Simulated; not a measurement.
Calculated 41K NMR of the central transition for K2SnH6O6

Cell: a COD entry, its atoms then relaxed with PBE in this cell.

Space group R-3:H (No. 148); a = 6.5410, c = 12.8130 Å, γ = 120.00°.

```csv
site,Wyckoff,site symmetry,x,y,z
K,6c,3.,0.0000,0.0000,0.2896
Sn,3a,-3.,0.0000,0.0000,0.0000
H,18f,1,0.7701,0.6623,0.4711
O,18f,1,0.8740,0.6302,0.4265
```

One atom of each set is listed; the run and its k-mesh use a cell of 15 atoms with edges of 5.70, 5.70, 5.70 Å.

Method: Kohn–Sham DFT, PBE, plane waves and PAW, scalar-relativistic, 420 eV cutoff, Γ-centred 5×5×5 k-points, Fermi–Dirac smearing 0.02 eV.

41K has I = 3/2 and Q = 73.40 mb (Pyykkö 2018); at 7.05 T its Larmor frequency is ν₀ = 7.7 MHz. Only the quadrupole interaction is simulated: positions count from each site's isotropic chemical shift, and shift anisotropy, dipolar and J coupling are left out.

Simulated pattern of one K site (static powder, Gaussian broadening 0.7 kHz):

offset (kHz), height and a bar:
```
   -21.12          0 
   -20.03         10 ###
   -18.94        100 ##############################
   -17.85         59 ##################
   -16.76         44 #############
   -15.67         36 ###########
   -14.58         32 ##########
   -13.49         30 #########
   -12.40         27 ########
   -11.30         26 ########
   -10.21         25 #######
    -9.12         24 #######
    -8.03         24 #######
    -6.94         23 #######
    -5.85         22 #######
    -4.76         23 #######
    -3.67         22 #######
    -2.58         22 #######
    -1.49         22 #######
    -0.40         21 ######
     0.70         17 #####
     1.79         18 #####
     2.88         19 ######
     3.97         19 ######
     5.06         21 ######
     6.15         23 #######
     7.24         26 ########
     8.33         30 #########
     9.42         41 ############
    10.51         71 #####################
    11.61          7 ##
    12.70          0
```

Task: Which |C_Q| and η does the pattern imply?

Result: The pattern spans 30.1 kHz before broadening and its centre of gravity is at -5.78 kHz, which fixes P_Q; the places of the horns and steps fix η. That gives P_Q = 1.33 MHz, |C_Q| = 1.33 MHz and η = 0.00. The sign of C_Q can't be read from the pattern.

An axis of threefold or higher order runs through K, so V_zz lies along it and η is zero.

The entry's hydrogen positions were far off; the other atoms hardly move on relaxation.

Timing: the run behind this (15 atoms in its input) needed 84 s of wall time on one thread of Arm Neoverse V1. The command was `dft run input.yaml --threads 1 --pin off --max-ram 2560MiB --backend cpu --events-out ev --progress --plain --runs-dir out`. The host was shared, and the program was a development build.
